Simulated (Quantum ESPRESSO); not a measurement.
Crystal: NbIr.

```
Ir Nb
1.0
     2.85035    0.00000    0.00000
     0.00000    2.85035    0.00000
     0.00000    0.00000    3.86100
Ir Nb
1 1
Direct
  0.00000 0.00000 0.00000
  0.50000 0.50000 0.50000
```

- Program: Quantum ESPRESSO 7.5
- Task: single point
- Functional: PBE
- Potentials or basis: SSSP 1.3 efficiency PBE
- Cutoff: 748 eV
- Density cutoff: 5987 eV
- k mesh: 9 × 9 × 7
- Occupations: fermi-dirac, width 0.05 eV
- Spin: no spin polarisation

On this cell: pressure 5.9 GPa; largest force under 0.003 eV/Å; band gap on the k mesh none (metal or under the smearing width).

The same run follows on a disturbed copy (atoms moved at random, drawn with an rms of 0.05 Å):

```
CELL_PARAMETERS angstrom
2.85035 0.00000 0.00000
0.00000 2.85035 0.00000
0.00000 0.00000 3.86100
ATOMIC_POSITIONS crystal
Ir 0.00211 0.99702 0.99892
Nb 0.50037 0.51114 0.49203
```

What does the disturbed cell give?

The energy (extrapolated to zero smearing) moves by +3.9 meV/atom; pressure 6.1 GPa; largest force 0.341 eV/Å; band gap on the k mesh none (metal or under the smearing width).

Forces in eV/Å, atoms in the order of the input:
```
Ir  -0.026  0.210 -0.268
Nb   0.026 -0.210  0.268
```

Stress tensor (GPa, compression positive):
```
 5.36  0.00  0.02
 0.00  5.31 -0.19
 0.02 -0.19  7.64
```

Cost: of two timed runs behind this (PBE single point; inputs of 2 atoms), the shorter took 23 s of wall time and the longer 63 s, on one thread of Intel Xeon 6975P-C (Granite Rapids). Launch command of the longer: `OMP_NUM_THREADS=1 pw.x -in pw.in > pw.out`. The hosts were shared with other jobs.
